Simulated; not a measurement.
Crystal: TbC2.

```
Tb C
1.0
    -1.83900    1.83900    3.10300
     1.83900   -1.83900    3.10300
     1.83900    1.83900   -3.10300
Tb C
1 2
Direct
  0.00000 0.00000 0.00000
  0.60400 0.60400 0.00000
  0.39600 0.39600 0.00000
```

Alike in all runs: program unnamed; functional PBEsol; potentials or basis built-in PAW; cutoff 420 eV (not typed: the program's choice for these potentials); k mesh 10 × 10 × 10; occupations fermi-dirac, width 0.05 eV.

Starts and where they ended:

```tsv
start	free energy over the lowest (meV/atom)	net moment (μB)	site or absolute moments (μB)	gap
collinear spin, random start of up to 6.08 μB	0.0	-5.72	Tb -5.78; C +0.01	none (metal or under the smearing width)
no spin polarisation	1771.8	-	-	none (metal or under the smearing width)
collinear spin, ferromagnetic start of up to 6 μB	0.6	5.71	Tb +5.79; C -0.01	none (metal or under the smearing width)
collinear spin, ferromagnetic start of up to 7.5 μB	0.0	5.72	Tb +5.78; C -0.01	none (metal or under the smearing width)
```

Allowing spin polarisation gains 1772 meV/atom. A still lower state may exist.

Caveats: without U or exact exchange the f levels are misplaced, which can close gaps and shift moments and volumes; the magnetic or orbital state may not be the lowest (some runs); spin-orbit coupling is left out, which moves the levels of the heavy elements (some runs).

Timing: 4 timed runs behind this (PBEsol single point; inputs of 3 atoms) needed 3.5 s to 1.8 min of wall time each, on 2 threads of Arm Neoverse V2. Launch command: `dft run input.yaml --threads 2 --pin off --max-ram 5632MiB --backend cpu --events-out ev --progress --plain --runs-dir out`. The hosts were shared, and the program was a development build.
